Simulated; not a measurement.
BAsO4 (started from an entry of an open crystallographic database) at its r2SCAN geometry, run at 4 levels of theory. No magnetic order and no zero-point or thermal motion.

The LDA input:
```yaml
crystal:
  lattice:
    - [-2.2425709921, 2.2425709921, 3.4066318683]
    - [2.2425709921, -2.2425709921, 3.4066318683]
    - [2.2425709921, 2.2425709921, -3.4066318683]
  atoms:
    - { symbol: B, position: [0.75, 0.25, 0.5] }
    - { symbol: As, position: [0.0, 0.0, 0.0] }
    - { symbol: O, position: [0.407980319, 0.2904980067, 0.4334188194] }
    - { symbol: O, position: [0.7095019933, 0.1429208127, 0.1174823123] }
    - { symbol: O, position: [0.8570791873, 0.9745614996, 0.5665811806] }
    - { symbol: O, position: [0.0254385004, 0.592019681, 0.8825176877] }
kpoints:
  mp_grid: { grid: [8, 8, 8] }
  band_path:
    path:
      - [0.0, 0.0, 0.0]
      - [0.0, 0.0, 0.5]
      - [0.25, 0.25, 0.25]
      - [0.0, 0.5, 0.0]
      - [0.5, 0.5, -0.5]
      - [0.3583382957, 0.6416617043, -0.3583382957]
      - [-0.3583382957, 0.3583382957, 0.3583382957]
      - [-0.2166765915, 0.2166765915, 0.5]
      - [0.5, 0.5, -0.2166765915]
    npoints: 1
hamiltonian:
  xc: lda
scf:
  occupations: { method: fixed }
  n_extra_bands: 5
output:
  forces: true
  stress: true
  eigenvalues: true
```

Main results, then, where recorded, the levels near the gap in eV from the Fermi energy (columns number the bands from 0), one row a point of the path (Γ, X, P, N, M, S, S₀, R, G):
```
Crystal: 6 atoms, lattice volume = 68.530 Å³
Symmetry: 4 space group operations
Space group: I-4 (ITA 82)
```
```
Basis set: ecut = 420 eV, 1339 PW (Γ)
k-points: 78 of 512 (time reversal used)
SCF 1 converged in 6 iterations: F = -7144.729978 eV  dr2 = 5.82e-8
Free energy (F): -7144.729978 eV
Fermi energy:    3.312831 eV
--- Forces (eV/Å), atoms counted from 1 ---
  atom   1  B       0.00000      0.00000      0.00000
  atom   2  As      0.00000      0.00000      0.00000
  atom   3  O     -0.11360      0.19112      0.16062
  atom   4  O       0.19112      0.11360    -0.16062
  atom   5  O       0.11360    -0.19112      0.16062
  atom   6  O     -0.19112    -0.11360    -0.16062
--- Stress (GPa, compression-positive) ---
       -2.416807       0.000010       0.000000
       -0.000010      -2.416807       0.000000
        0.000000       0.000000      -2.762201
  P = ⅓ Tr σ = -2.5319 GPa (-25.319 kbar)
```
```tsv
band_17	band_18	band_19	band_20	band_21	band_22	band_23
-0.750	-0.525	-0.525	-0.504	4.688	7.588	9.690
-0.670	-0.293	-0.265	-0.243	5.813	8.556	8.830
-0.698	-0.443	-0.367	-0.264	5.819	8.500	8.742
-1.165	-0.855	-0.306	0.000	5.747	8.443	8.753
-2.010	-1.688	-0.013	-0.013	6.391	8.248	8.248
-1.346	-0.957	-0.178	-0.100	6.142	7.895	8.466
-1.346	-0.957	-0.178	-0.100	6.142	7.895	8.466
-0.868	-0.640	-0.212	-0.160	5.981	8.183	8.746
-0.868	-0.640	-0.212	-0.160	5.981	8.183	8.746
```

The LDA gap is indirect, 4.69 eV (N to Γ), below the direct gap of 5.19 eV at Γ.

PBE+SOC. Against the first input these blocks differ (the band path and keys that only write files left aside):
```yaml
hamiltonian:
  xc: pbe
scf:
  occupations: { method: fixed }
  n_extra_bands: 10
magnetization:
  noncollinear: true
  spin_orbit: true
```

```
Basis set: ecut = 420 eV, 1339 PW (Γ)
k-points: 78 of 512 (time reversal used)
SCF 1 converged in 8 iterations: F = -7281.994621 eV  dr2 = 3.27e-9
Free energy (F): -7281.994621 eV
Fermi energy:    3.648094 eV
--- Forces (eV/Å), atoms counted from 1 ---
  atom   1  B       0.00000      0.00000      0.00000
  atom   2  As      0.00000      0.00000      0.00000
  atom   3  O       0.40017      0.34048      0.23927
  atom   4  O       0.34048    -0.40017    -0.23927
  atom   5  O     -0.40017    -0.34048      0.23927
  atom   6  O     -0.34048      0.40017    -0.23927
--- Stress (GPa, compression-positive) ---
        6.945749       0.000028       0.000000
       -0.000028       6.945749       0.000000
        0.000000       0.000000       6.029805
  P = ⅓ Tr σ = 6.6404 GPa (66.404 kbar)
```
```tsv
band_34	band_35	band_36	band_37	band_38	band_39	band_40	band_41	band_42	band_43	band_44	band_45	band_46	band_47
-0.711	-0.711	-0.513	-0.513	-0.509	-0.509	-0.479	-0.479	4.861	4.861	7.835	7.835	9.819	9.819
-0.652	-0.652	-0.287	-0.287	-0.263	-0.263	-0.234	-0.234	5.975	5.975	8.785	8.785	9.049	9.049
-0.680	-0.677	-0.433	-0.423	-0.361	-0.360	-0.261	-0.254	5.976	5.983	8.604	8.756	8.938	8.983
-1.139	-1.139	-0.825	-0.825	-0.291	-0.291	0.000	0.000	5.910	5.910	8.649	8.649	8.972	8.972
-1.971	-1.971	-1.675	-1.675	-0.009	-0.009	-0.008	-0.008	6.561	6.561	8.374	8.374	8.525	8.525
-1.356	-1.329	-0.938	-0.936	-0.167	-0.165	-0.098	-0.092	6.305	6.311	8.067	8.182	8.639	8.735
-1.356	-1.329	-0.938	-0.936	-0.167	-0.165	-0.098	-0.092	6.305	6.311	8.067	8.182	8.639	8.735
-0.857	-0.846	-0.635	-0.632	-0.207	-0.198	-0.155	-0.151	6.144	6.149	8.346	8.465	8.909	9.012
-0.857	-0.846	-0.635	-0.632	-0.207	-0.198	-0.155	-0.151	6.144	6.149	8.346	8.465	8.909	9.012
```

PBE+SOC gives an indirect gap of 4.86 eV, from N to Γ; the least direct gap is 5.34 eV at Γ. With the atoms held, the mean pressure is +6.64 GPa (compression positive).

r2SCAN. Against the first input these blocks differ (the band path and keys that only write files left aside):
```yaml
hamiltonian:
  xc: r2scan
```

```
Basis set: ecut = 500 eV, 1769 PW (Γ)
k-points: 78 of 512 (time reversal used)
SCF 1 converged in 7 iterations: F = -7296.016840 eV  dr2 = 2.87e-9
Free energy (F): -7296.016840 eV
Fermi energy:    3.160831 eV
--- Forces (eV/Å), atoms counted from 1 ---
  atom   1  B       0.00000      0.00000      0.00000
  atom   2  As      0.00000      0.00000      0.00000
  atom   3  O     -0.00067    -0.00078    -0.00031
  atom   4  O     -0.00078      0.00067      0.00031
  atom   5  O       0.00067      0.00078    -0.00031
  atom   6  O       0.00078    -0.00067      0.00031
--- Stress (GPa, compression-positive) ---
        0.005080       0.000007       0.000000
       -0.000007       0.005080       0.000000
        0.000000       0.000000       0.002813
  P = ⅓ Tr σ = 0.0043 GPa (0.043 kbar)
```
```tsv
band_17	band_18	band_19	band_20	band_21	band_22	band_23
-0.719	-0.514	-0.514	-0.481	5.522	8.559	10.775
-0.677	-0.285	-0.263	-0.257	6.739	9.556	9.818
-0.694	-0.436	-0.370	-0.274	6.738	9.474	9.733
-1.157	-0.848	-0.301	0.000	6.664	9.428	9.770
-1.998	-1.708	-0.019	-0.019	7.340	9.192	9.250
-1.359	-0.950	-0.179	-0.107	7.078	8.891	9.451
-1.359	-0.950	-0.179	-0.107	7.078	8.891	9.451
-0.862	-0.643	-0.213	-0.170	6.916	9.178	9.738
-0.862	-0.643	-0.213	-0.170	6.916	9.178	9.738
```

r2SCAN gives an indirect gap of 5.52 eV, from N to Γ; the least direct gap is 6.00 eV at Γ. The mean stress is close to zero (0.00 GPa).

r2SCANh. Against the first input these blocks differ (the band path and keys that only write files left aside):
```yaml
kpoints:
  mp_grid: { grid: [4, 4, 4] }
hamiltonian:
  xc: r2scanh
```

```
Basis set: ecut = 500 eV, 1769 PW (Γ)
k-points: 14 of 64 (time reversal used)
SCF 1 stopped early in 3 iterations: F = -7296.018200 eV  dr2 = 1.06e-3
Exchange kernel: α = 0.1000, full range, Wigner–Seitz truncation, v(0) = 9288.0276 eV·Å³, q-mesh 4×4×4
SCF 2 stopped early in 5 iterations: F = -7295.063736 eV  dr2 = 2.91e-7
hybrid outer 1: dexx = +8.042e-4 eV, tail = 3.07e-6 eV
SCF 3 converged in 3 iterations: F = -7295.063748 eV  dr2 = 7.01e-10
hybrid outer 2: dexx = +2.987e-8 eV, tail = 1.98e-9 eV, Δε = 4.29e-4 eV, ΔF = 1.18e-3 eV/Å
Free energy (F): -7295.063748 eV
Fermi energy:    2.528336 eV
--- Forces (eV/Å), atoms counted from 1 ---
  atom   1  B       0.00000      0.00000      0.00000
  atom   2  As      0.00000      0.00000      0.00000
  atom   3  O     -0.18113    -0.12048    -0.07857
  atom   4  O     -0.12048      0.18113      0.07857
  atom   5  O       0.18113      0.12048    -0.07857
  atom   6  O       0.12048    -0.18113      0.07857
--- Stress (GPa, compression-positive) ---
       -2.214391       0.000001       0.000000
       -0.000001      -2.214391       0.000000
        0.000000       0.000000      -1.733758
  P = ⅓ Tr σ = -2.0542 GPa (-20.542 kbar)
```
```tsv
band_17	band_18	band_19	band_20	band_21	band_22	band_23
-0.716	-0.525	-0.525	-0.462	6.524	9.548	11.846
-0.708	-0.293	-0.284	-0.260	7.819	10.552	10.858
-0.718	-0.450	-0.376	-0.300	7.813	10.497	10.770
-1.172	-0.882	-0.311	0.000	7.736	10.444	10.807
-2.034	-1.732	-0.032	-0.032	8.445	10.192	10.248
-1.379	-0.971	-0.196	-0.122	8.167	9.888	10.462
-1.379	-0.971	-0.196	-0.122	8.167	9.888	10.462
-0.879	-0.652	-0.227	-0.189	8.000	10.189	10.758
-0.879	-0.652	-0.227	-0.189	8.000	10.189	10.758
```

The r2SCANh gap is indirect, 6.52 eV (N to Γ), below the direct gap of 6.99 eV at Γ. The mean pressure at these positions is -2.1 GPa, compression counted positive. (The program warns that its thresholds are loose for a hybrid's stress.)

Small level splittings and stresses of the hybrids carry the error of their coarser meshes.

Totals of different functionals, or with and without spin-orbit coupling, can't be compared.

Only the levels marked +SOC include spin-orbit coupling.

The meshes of the hybrids are coarse, so their gaps aren't converged to the digits shown.

Time and hardware: 7 timed runs behind this (inputs of 6 atoms) needed 5.1 to 75 s of wall time each (median 36 s), on 2 threads of AMD EPYC 7R13 (Zen 3), plus one NVIDIA H100 GPU for 2 of the runs. Of these: LDA single point, 5.1 s on 2 threads; PBE band structure, 7.2 s on 2 threads; r2SCAN single point, 12 s on 2 threads; PBE relaxation, 40 s on 2 threads; r2SCANh single point, 40 s on one NVIDIA H100 GPU, with 2 threads; r2SCAN relaxation, 75 s on 2 threads. Launch command of the longest: `dft run input.yaml --threads 2 --pin off --max-ram 20275MiB --backend cpu --events-out ev --progress --plain --runs-dir out`. Each time covers all that its run computed. The hosts were shared, so the times are rough. The program was a development build.
